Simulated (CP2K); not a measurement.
**AlNi under changes of volume**

One of the cells (11.736 Å³/atom); the others are scaled copies at fixed shape and fractional positions:

```xyz
2
Lattice="2.7520 0.0000 0.0000 -0.0205 2.7519 0.0000 0.0000 0.0000 3.0994" Properties=species:S:1:pos:R:3 pbc="T T T"
Ni    1.3657    1.3760    1.5497
Al    0.0000    0.0000    0.0000
```

The cell comes from a database or a generator and needn't be the stable form of this composition.

* Program: CP2K 2026.2
* Functional: PBEsol
* Potentials or basis: GTH_POTENTIALS Ni GTH-PBE-q18; POTENTIAL_UZH Al GTH-PBE-q3; TZVP-MOLOPT-SR-GTH, TZVP-MOLOPT-PBE-GTH basis
* Density cutoff: 8163 eV
* k mesh: 10 × 10 × 9
* Occupations: fermi-dirac, width 0.05 eV
* Spin: collinear spin, ferromagnetic start
* Starting moments: [1.0, 0.0] μB

```csv
volume (Å³/atom),energy over the lowest point (meV/atom),pressure (GPa)
11.032,35.53,14.5
11.267,17.35,9.9
11.502,5.98,5.7
11.736,?,?
11.971,0.00,-1.4
12.206,3.92,-4.3
12.441,12.31,-7.1
```

Question: What does the run at 11.736 Å³/atom give?

Answer: Energy over the lowest point 0.39 meV/atom; pressure 2.0 GPa.

Worked out: A Birch-Murnaghan fit of order 3 (a polynomial in V^(-2/3)) to the other rows has its minimum at 11.87 Å³/atom with B0 = V·E''(V) = 166 GPa and B' = 5.2 at fixed shape and positions, which overstates the stiffness. It gives 0.35 meV/atom at 11.736 Å³/atom, against the run's 0.39, and -dE/dV = 2.0 GPa, against 2.0.

Energies are extrapolated to zero smearing.

Caveats: the potentials were made for another functional, which shifts forces and pressure; the basis of atomic orbitals isn't converged, which shifts pressures, moduli and gaps.

Timing: 7 timed runs behind this (PBEsol single point; inputs of 2 atoms) took 1.7 to 2.7 min of wall time each (median 2.3 min), on one thread of Arm Neoverse V2. Launch command: `OMP_NUM_THREADS=1 cp2k.psmp -i alni_eos.inp -o alni_eos.out`. The hosts were shared with other jobs.
